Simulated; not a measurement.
# MnGe (P2_13): notebook

The runs below take MnGe through band structure, with PBEsol.

Program: an electronic-structure code. These are calculated values, not measurements. Logs are shortened: lines on timing, memory, paths and dates and some standing lists are left out, and cuts for length are marked.

## 1. The structure

The structure is cubic, space group P2_13 (No. 198). The conventional cell has a = 4.725 Å, b = 4.725 Å, c = 4.725 Å, α = 90.00°, β = 90.00°, γ = 90.00°. Around Ge (site symmetry 3) lie 7 Mn at 2.41 to 2.65 Å. Mn (site symmetry 3) has 7 Ge at 2.41 to 2.65 Å as nearest neighbours.

The cell is a database's computed one.

## 2. Band structure, PBEsol, collinear spin, ferromagnetic start

Input file input.yaml:

```yaml
crystal:
  lattice:
    - [4.72500306, 0.0, 0.0]
    - [0.0, 4.72500306, 0.0]
    - [0.0, 0.0, 4.72500306]
  atoms:
    - { symbol: Ge, position: [0.15763663, 0.15763663, 0.15763663] }
    - { symbol: Ge, position: [0.65763663, 0.34236337, 0.84236337] }
    - { symbol: Ge, position: [0.84236337, 0.65763663, 0.34236337] }
    - { symbol: Ge, position: [0.34236337, 0.84236337, 0.65763663] }
    - { symbol: Mn, position: [0.86288818, 0.86288818, 0.86288818], spin: 4.0 }
    - { symbol: Mn, position: [0.36288818, 0.63711182, 0.13711182], spin: 4.0 }
    - { symbol: Mn, position: [0.13711182, 0.36288818, 0.63711182], spin: 4.0 }
    - { symbol: Mn, position: [0.63711182, 0.13711182, 0.36288818], spin: 4.0 }
hamiltonian:
  xc: pbesol
  pseudopotentials: { kind: paw }
magnetization:
  spin_polarized: true
kpoints:
  mp_grid: { grid: [6, 6, 6] }
  band_path:
    path:
      - [[0.0, 0.0, 0.0], [0.0, 0.5, 0.0], [0.5, 0.5, 0.0], [0.0, 0.0, 0.0], [0.5, 0.5, 0.5], [0.0, 0.5, 0.0]]
      - [[0.5, 0.5, 0.0], [0.5, 0.5, 0.5]]
    npoints: 10
scf:
  occupations: { method: fermi_dirac, width: 0.05 }
  n_extra_bands: 20
output:
  forces: true
  stress: true
  eigenvalues: true
  fatbands: true
```

Potentials or basis: built-in PAW.

Command:

```sh
dft run input.yaml --threads 4 --pin off --max-ram 11264MiB --backend cpu --events-out ev --progress --plain --runs-dir out
```

Log:

```text
Warning: the band count 78 (scf.n_extra_bands) hosts the net moment |M| = 16.0000 μB (N_el = 116) but caps the reachable moment at 2·n_bands − N_el = 40.0000 μB, below the 80 bands that the automatic rule leaves for it — a moment growing past the seed, or the majority channel's smearing tail, pins there with fewer empty majority states than that count leaves; raise or omit scf.n_extra_bands unless the cap is intended
Warning: RAYON_NUM_THREADS=4 ignored (pool sized by the plan → 4); use --threads N
scf.n_extra_bands = 20 over 58 filled bands (N_el = 116.0): the run solves 78 bands
Engine: dft, x86_64-unknown-linux-gnu
Pseudopotentials: kind: paw
Pseudopotential: Ge, paw, valence charge 14, recommended cutoff 420 eV (normal), Ge.paw
Pseudopotential: Mn, paw, valence charge 15, recommended cutoff 420 eV (normal), Mn.paw
Functional definition: PBEsol
  exchange = pbesol_x
  correlation = pbesol_c
Crystal: 8 atoms, lattice volume = 105.489 Å³
Basis set: ecut = 420 eV, 2103 PW (Γ), exchange–correlation on 64×64×64 points (8 copies of the dense FFT grid, shifted against one another)
Bands: 78, of which v1, the nominal top of the filled ones, is band 58 counted from 1 (57 counted from 0)
Symmetry: 12 space group operations
Space group: P213 (ITA 198), of the structure as read, at distance tolerance 4.7e-5 Å
Magnetic group: BNS 198.9 (UNI 1511), of the structure as read, at distance tolerance 4.7e-5 Å
k-points: 24 of 216 (time reversal used)
Non-local potential: Ge, projectors of the file, l = 0: 2, l = 1: 2, l = 2: 3, l = 3: 1
Non-local potential: Mn, projectors of the file, l = 0: 3, l = 1: 2, l = 2: 3, l = 3: 1
PAW form: soft (Blöchl's): semilocal exchange-correlation on the pseudo side does not see the compensation charge
PAW frozen core: Ge, regenerated for the run's functional, and the local potential with it (the file was generated under x = pbe(κ = 0.804, μ = 0.2195149727645171), c = pbe(β = 0.06672455060314922))
[... 56 lines left out ...]
  E_vpaw       = -2455.827283  (= ΣTr[D̂ρ^β])
  E_aug_tail   = 0.001178  (compensation charges beyond the density's cutoff)
  E_ewald      = -14729.367597
  E_core_change = 4.350346  (= ΣΔE_core)
  E_smearing   = -0.033540  (= −TS)
  E_closure    = 0.000000  (closes the sum)
  Σ components = -32490.397275   (vs F -32490.397275, Δ=0.00e0)
--- Forces (eV/Å), atoms counted from 1 ---
  atom   1  Ge    -0.04108039    -0.04108039    -0.04108039
  atom   2  Ge    -0.04108039     0.04108039     0.04108039
  atom   3  Ge     0.04108039    -0.04108039     0.04108039
  atom   4  Ge     0.04108039     0.04108039    -0.04108039
  atom   5  Mn     0.03209983     0.03209983     0.03209983
  atom   6  Mn     0.03209983    -0.03209983    -0.03209983
  atom   7  Mn    -0.03209983     0.03209983    -0.03209983
  atom   8  Mn    -0.03209983    -0.03209983     0.03209983
  max |Σ_I F_I| component: 1.18e-16 eV/Å
--- Stress (GPa, compression-positive) ---
       -4.290411      -0.000000       0.000000
       -0.000000      -4.290411       0.000000
        0.000000       0.000000      -4.290411
  P = ⅓ Tr σ = -4.2904 GPa (-42.904 kbar)
--- Band table (eV; the first three rows and the last of 48) ---
  k-point 0 ↑: bands = ["-63.3417", "-63.3272", "-63.3272", "-63.3272", "-32.2831", "-32.2831", "-32.2831", "-32.2422", "-32.2422", "-32.2422", "-32.2305", "-32.1970", "-32.1970", "-32.1773", "-32.1773", "-32.1773", "-8.0676", "-8.0676", "-8.0676", "-8.0367", "-8.0367", "-8.0367", "-8.0194", "-8.0194", "-8.0194", "-7.9994", "-7.9994", "-7.9990", "-7.9761", "-7.9761", "-7.9761", "-7.9602", "-7.9602", "-7.9511", "-7.9511", "-7.9511", "3.3465", "7.9994", "7.9994", "7.9994", "11.5631", "11.5631", "11.5631", "12.8874", "12.8874", "12.8874", "13.2586", "13.6155", "13.6155", "13.8171", "13.8171", "13.8171", "14.4530", "14.4530", "14.4530", "15.6197", "15.6197", "15.6197", "15.6307", "15.6307", "16.3270", "16.3270", "16.3270", "18.2079", "18.2079", "18.2079", "19.3777", "19.3777", "19.9868", "19.9868", "19.9868", "21.3296", "22.8975", "22.8975", "22.8975", "24.4906", "25.1047", "25.1047"]
  k-point 1 ↑: bands = ["-63.3410", "-63.3295", "-63.3270", "-63.3258", "-32.2894", "-32.2845", "-32.2739", "-32.2511", "-32.2455", "-32.2327", "-32.2296", "-32.1962", "-32.1939", "-32.1796", "-32.1794", "-32.1767", "-8.0698", "-8.0665", "-8.0664", "-8.0388", "-8.0342", "-8.0335", "-8.0232", "-8.0198", "-8.0121", "-8.0049", "-8.0004", "-7.9932", "-7.9831", "-7.9793", "-7.9733", "-7.9660", "-7.9620", "-7.9593", "-7.9441", "-7.9415", "3.5297", "7.0911", "8.1076", "8.6221", "11.0280", "11.6812", "12.1433", "12.2639", "12.5333", "13.2401", "13.5941", "13.6282", "13.7369", "13.8153", "13.8475", "13.8674", "14.3167", "14.4178", "14.6189", "15.3982", "15.4266", "15.5832", "15.6484", "15.8653", "16.1570", "16.2716", "16.8037", "17.6964", "17.9903", "18.3713", "18.6189", "19.5698", "20.1934", "20.2587", "20.3252", "22.0133", "22.0600", "23.4096", "23.7304", "23.8190", "24.1096", "24.7540"]
  k-point 2 ↑: bands = ["-63.3389", "-63.3326", "-63.3264", "-63.3254", "-32.2919", "-32.2877", "-32.2642", "-32.2539", "-32.2523", "-32.2389", "-32.2156", "-32.1957", "-32.1876", "-32.1846", "-32.1823", "-32.1780", "-8.0697", "-8.0646", "-8.0637", "-8.0478", "-8.0340", "-8.0259", "-8.0247", "-8.0162", "-8.0095", "-8.0035", "-8.0026", "-7.9902", "-7.9880", "-7.9829", "-7.9735", "-7.9733", "-7.9674", "-7.9659", "-7.9356", "-7.9340", "4.0668", "5.9840", "8.4059", "8.9343", "10.8665", "11.7408", "11.8280", "12.0770", "12.7680", "13.0408", "13.6992", "13.7141", "13.7994", "13.8967", "13.9722", "14.0126", "14.2472", "14.4609", "14.6174", "15.0276", "15.3526", "15.4765", "15.7133", "15.8398", "16.0474", "16.1275", "17.4115", "17.4570", "17.6741", "17.8970", "18.7445", "19.9336", "20.5280", "20.5540", "21.0855", "21.4691", "21.8217", "22.7972", "23.2197", "24.0914", "24.8391", "25.5025"]
  k-point 23 ↓: bands = ["-61.0962", "-61.0962", "-61.0962", "-61.0962", "-30.1101", "-30.1101", "-30.1101", "-30.1101", "-30.0368", "-30.0368", "-30.0368", "-30.0368", "-29.9779", "-29.9779", "-29.9779", "-29.9779", "-8.0736", "-8.0736", "-8.0736", "-8.0736", "-8.0725", "-8.0725", "-8.0725", "-8.0725", "-8.0171", "-8.0171", "-8.0171", "-8.0171", "-8.0041", "-8.0041", "-8.0041", "-8.0041", "-7.9787", "-7.9787", "-7.9787", "-7.9787", "6.8811", "6.8811", "6.8811", "6.8811", "10.4533", "10.4533", "10.4533", "10.4533", "15.0442", "15.0442", "15.0442", "15.0442", "15.0666", "15.0666", "15.0666", "15.0666", "16.9221", "16.9221", "16.9221", "16.9221", "17.1621", "17.1621", "17.1621", "17.1621", "17.9787", "17.9787", "17.9787", "17.9787", "20.7879", "20.7879", "20.7879", "20.7879", "22.2016", "22.2016", "22.2016", "22.2016", "24.9487", "24.9487", "24.9487", "24.9487", "26.6815", "26.6815"]
```

It took 37 s on 4 threads of Intel Xeon Platinum 8488C (Sapphire Rapids), shared host; peak memory 1.5 GiB.

What came out:

- Free energy: -32490.3973 eV
- Pressure: -4.3 GPa
- Largest force: 0.071 eV/Å
- Band gap on the k mesh: none (metal or under the smearing width)
- Net moment: 7.70 μB per cell
- Absolute moment: 9.04 μB per cell
- Site moments: Ge -0.09; Mn +2.00 μB

Forces in eV/Å, atoms in the order of the input:
```
Ge  -0.041 -0.041 -0.041
Ge  -0.041  0.041  0.041
Ge   0.041 -0.041  0.041
Ge   0.041  0.041 -0.041
Mn   0.032  0.032  0.032
Mn   0.032 -0.032 -0.032
Mn  -0.032  0.032 -0.032
Mn  -0.032 -0.032  0.032
```

Levels at the corners of the path, in eV from the Fermi level:
Spin up:
| point | band 59 | band 60 | band 61 | band 62 | band 63 | band 64 | band 65 | band 66 |
| --- | --- | --- | --- | --- | --- | --- | --- | --- |
| Γ | -0.75 | -0.75 | -0.05 | -0.05 | -0.05 | 1.83 | 1.83 | 1.83 |
| X | -0.56 | -0.56 | -0.39 | -0.39 | 1.06 | 1.06 | 1.17 | 1.17 |
| M | -0.94 | -0.94 | 0.11 | 0.11 | 0.44 | 0.44 | 1.62 | 1.62 |
| Γ | -0.75 | -0.75 | -0.05 | -0.05 | -0.05 | 1.83 | 1.83 | 1.83 |
| R | -1.05 | -1.05 | -0.12 | -0.12 | -0.12 | -0.12 | 4.20 | 4.20 |
| X | -0.56 | -0.56 | -0.39 | -0.39 | 1.06 | 1.06 | 1.17 | 1.17 |
| M | -0.94 | -0.94 | 0.11 | 0.11 | 0.44 | 0.44 | 1.62 | 1.62 |
| R | -1.05 | -1.05 | -0.12 | -0.12 | -0.12 | -0.12 | 4.20 | 4.20 |
Spin down:
```tsv
point	band 52	band 53	band 54	band 55	band 56	band 57
Γ	-1.24	-0.89	-0.89	-0.89	1.07	1.07
X	-1.16	-0.68	-0.68	0.19	0.19	1.00
M	-0.40	-0.12	-0.12	0.20	0.20	0.29
Γ	-1.24	-0.89	-0.89	-0.89	1.07	1.07
R	-1.31	0.55	0.55	0.55	0.55	0.79
X	-1.16	-0.68	-0.68	0.19	0.19	1.00
M	-0.40	-0.12	-0.12	0.20	0.20	0.29
R	-1.31	0.55	0.55	0.55	0.55	0.79
```

Caveat: the PAW data sets come from PBE, with cores solved anew for the run's functional, which leaves a small shift of forces and pressure.

## 3. Band structure, PBEsol, non-collinear spin, ferromagnetic start, spin-orbit coupling

Input file input.yaml:

```yaml
crystal:
  lattice:
    - [4.72500306, 0.0, 0.0]
    - [0.0, 4.72500306, 0.0]
    - [0.0, 0.0, 4.72500306]
  atoms:
    - { symbol: Ge, position: [0.15763663, 0.15763663, 0.15763663] }
    - { symbol: Ge, position: [0.65763663, 0.34236337, 0.84236337] }
    - { symbol: Ge, position: [0.84236337, 0.65763663, 0.34236337] }
    - { symbol: Ge, position: [0.34236337, 0.84236337, 0.65763663] }
    - { symbol: Mn, position: [0.86288818, 0.86288818, 0.86288818], spin: 3.999, spin_axis: [2.828, 2.828, 0.0] }
    - { symbol: Mn, position: [0.36288818, 0.63711182, 0.13711182], spin: 3.999, spin_axis: [2.828, 2.828, 0.0] }
    - { symbol: Mn, position: [0.13711182, 0.36288818, 0.63711182], spin: 3.999, spin_axis: [2.828, 2.828, 0.0] }
    - { symbol: Mn, position: [0.63711182, 0.13711182, 0.36288818], spin: 3.999, spin_axis: [2.828, 2.828, 0.0] }
hamiltonian:
  xc: pbesol
  pseudopotentials: { kind: paw_fr }
magnetization:
  noncollinear: true
  spin_orbit: true
kpoints:
  mp_grid: { grid: [6, 6, 6] }
  band_path:
    path:
      - [[0.0, 0.0, 0.0], [0.0, 0.5, 0.0], [0.5, 0.5, 0.0], [0.0, 0.0, 0.0], [0.5, 0.5, 0.5], [0.0, 0.5, 0.0]]
      - [[0.5, 0.5, 0.0], [0.5, 0.5, 0.5]]
    npoints: 10
scf:
  occupations: { method: fermi_dirac, width: 0.05 }
  n_extra_bands: 20
output:
  forces: true
  stress: true
  eigenvalues: true
  fatbands: false
```

Potentials or basis: built-in PAW.

Command:

```sh
dft run input.yaml --threads 4 --pin off --max-ram 11264MiB --backend cpu --events-out ev --progress --plain --runs-dir out
```

Log:

```text
Warning: output.stress: scf.convergence.dr2_threshold = 1e-7 eV (the SCF's general default) is looser than the 8e-10 eV advised for a printed stress (1e-10 eV for each atom of the cell: 8). What an SCF threshold leaves in a stress goes as its square root, and in the free energy as the threshold itself, and one threshold admits the most on a small cell: of the crystals measured, under no hybrid functional and no lock of the moments, on runs that ended without the residual-converged pass, on stresses that held no estimate of that error, the worst erred by over 100 MPa in a component at 1e-7 eV an atom and by under 5 at 1e-10. Set scf.convergence.dr2_threshold to 8e-10 eV or tighter. The threshold is an SCF's pass mark: one that does not reach it within its budget of iterations ends unconverged, or closes short of it on a stop that the run arms, and scf.convergence.dr2_threshold's page says what that costs each kind of run
Warning: RAYON_NUM_THREADS=4 ignored (pool sized by the plan → 4); use --threads N
[... 106 lines left out ...]
  k-point 2: bands = ["-63.3353", "-63.3290", "-63.3227", "-63.3217", "-61.1056", "-61.0987", "-61.0919", "-61.0908", "-32.8070", "-32.8002", "-32.7851", "-32.7634", "-32.4468", "-32.4388", "-32.4002", "-32.3833", "-31.8312", "-31.8236", "-31.8065", "-31.7825", "-30.3155", "-30.3081", "-30.2869", "-30.2632", "-29.9638", "-29.9545", "-29.8980", "-29.8792", "-29.6543", "-29.6459", "-29.6219", "-29.5960", "-8.3901", "-8.3863", "-8.3831", "-8.3796", "-8.3767", "-8.3754", "-8.3673", "-8.3649", "-8.3587", "-8.3549", "-8.3540", "-8.3518", "-8.3490", "-8.3456", "-8.3427", "-8.3392", "-7.8282", "-7.8211", "-7.8147", "-7.8085", "-7.8063", "-7.8035", "-7.7973", "-7.7949", "-7.7917", "-7.7862", "-7.7818", "-7.7763", "-7.7754", "-7.7709", "-7.7685", "-7.7644", "-7.7641", "-7.7564", "-7.7509", "-7.7504", "-7.7447", "-7.7423", "-7.7335", "-7.7303", "4.0476", "4.0677", "5.9637", "5.9849", "8.4068", "8.4889", "8.9353", "9.0570", "10.8646", "11.1696", "11.7369", "11.8273", "12.0626", "12.0776", "12.1339", "12.3080", "12.7678", "13.0402", "13.5456", "13.6972", "13.7145", "13.7989", "13.8585", "13.8969", "13.9699", "14.0133", "14.2451", "14.4018", "14.4610", "14.6166", "14.7074", "15.0263", "15.0802", "15.1514", "15.1822", "15.2088", "15.3541", "15.4237", "15.4786", "15.7152", "15.8379", "15.8444", "16.0414", "16.0491", "16.1301", "16.8566", "17.3215", "17.4108", "17.4577", "17.4907", "17.6215", "17.6619", "17.6774", "17.8976", "17.9192", "17.9794", "18.6650", "18.7443", "19.0087", "19.0795", "19.4399", "19.9256", "19.9550", "20.5215"]
  k-point 143: bands = ["-63.3316", "-63.3316", "-63.3227", "-63.3227", "-61.1016", "-61.1016", "-61.0919", "-61.0919", "-32.8037", "-32.8037", "-32.7745", "-32.7745", "-32.4430", "-32.4430", "-32.3917", "-32.3917", "-31.8275", "-31.8275", "-31.7943", "-31.7943", "-30.3110", "-30.3110", "-30.2762", "-30.2762", "-29.9600", "-29.9600", "-29.8884", "-29.8884", "-29.6491", "-29.6491", "-29.6094", "-29.6094", "-8.3873", "-8.3873", "-8.3819", "-8.3819", "-8.3771", "-8.3771", "-8.3668", "-8.3668", "-8.3562", "-8.3562", "-8.3533", "-8.3533", "-8.3456", "-8.3456", "-8.3419", "-8.3419", "-7.8207", "-7.8207", "-7.8138", "-7.8138", "-7.8048", "-7.8048", "-7.7963", "-7.7963", "-7.7912", "-7.7912", "-7.7826", "-7.7826", "-7.7737", "-7.7737", "-7.7659", "-7.7659", "-7.7590", "-7.7590", "-7.7494", "-7.7494", "-7.7419", "-7.7419", "-7.7338", "-7.7338", "5.2043", "5.2043", "5.2310", "5.2310", "8.2538", "8.2538", "8.3095", "8.3095", "10.7807", "10.7807", "11.0318", "11.0318", "12.4081", "12.4081", "12.7697", "12.7697", "12.8586", "12.8586", "13.5386", "13.5386", "13.6151", "13.6151", "13.9369", "13.9369", "14.1033", "14.1033", "14.4270", "14.4270", "14.5418", "14.5418", "14.8951", "14.8951", "15.0181", "15.0181", "15.2571", "15.2571", "15.3695", "15.3695", "15.6617", "15.6617", "15.9185", "15.9185", "16.0711", "16.0711", "16.6501", "16.6501", "17.1339", "17.1339", "17.4398", "17.4398", "17.5012", "17.5012", "17.8406", "17.8406", "17.9224", "17.9224", "18.8341", "18.8341", "19.1402", "19.1402", "19.1536", "19.1536", "20.1933", "20.1933"]
```

Wall time 5 min (4 threads of Intel Xeon Platinum 8488C (Sapphire Rapids), shared host); peak memory 3.9 GiB.

Results:

```yaml
Free_energy: -32491.3843 eV
Pressure: -4.3 GPa
Largest_force: 0.071 eV/Å
Band_gap_on_the_k_mesh: none (metal or under the smearing width)
Net_moment: 7.68 μB per cell
Absolute_moment: 9.03 μB per cell
```

Forces on the atoms (eV/Å):
```
Ge  -0.040 -0.041 -0.040
Ge  -0.041  0.040  0.041
Ge   0.041 -0.040  0.041
Ge   0.040  0.041 -0.040
Mn   0.032  0.032  0.032
Mn   0.032 -0.032 -0.033
Mn  -0.032  0.032 -0.033
Mn  -0.032 -0.032  0.032
```

Levels at the corners of the path, in eV from the Fermi level:
```tsv
point	band 112	band 113	band 114	band 115	band 116	band 117	band 118	band 119	band 120	band 121
Γ	-0.75	-0.75	-0.74	-0.73	-0.06	-0.05	-0.03	1.06	1.07	1.08
X	-0.68	-0.56	-0.55	-0.40	-0.38	0.17	0.20	0.99	1.01	1.04
M	-0.40	-0.12	-0.12	0.11	0.11	0.19	0.20	0.29	0.29	0.44
Γ	-0.75	-0.75	-0.74	-0.73	-0.06	-0.05	-0.03	1.06	1.07	1.08
R	-1.03	-0.13	-0.13	-0.12	-0.12	0.54	0.54	0.55	0.55	0.77
X	-0.68	-0.56	-0.55	-0.40	-0.38	0.17	0.20	0.99	1.01	1.04
M	-0.40	-0.12	-0.12	0.11	0.11	0.19	0.20	0.29	0.29	0.44
R	-1.03	-0.13	-0.13	-0.12	-0.12	0.54	0.54	0.55	0.55	0.77
```

Moments on the atoms (μB; x, y, z):
```
Ge  -0.03 -0.03  0.00
Ge  -0.03 -0.03  0.00
Ge  -0.03 -0.03  0.00
Ge  -0.03 -0.03  0.00
Mn   1.35  1.36  0.00
Mn   1.36  1.35  0.01
Mn   1.36  1.35 -0.01
Mn   1.35  1.36  0.00
```

Caveat: the PAW data sets come from PBE, with cores solved anew for the run's functional, which leaves a small shift of forces and pressure; the thresholds are loose for stress.
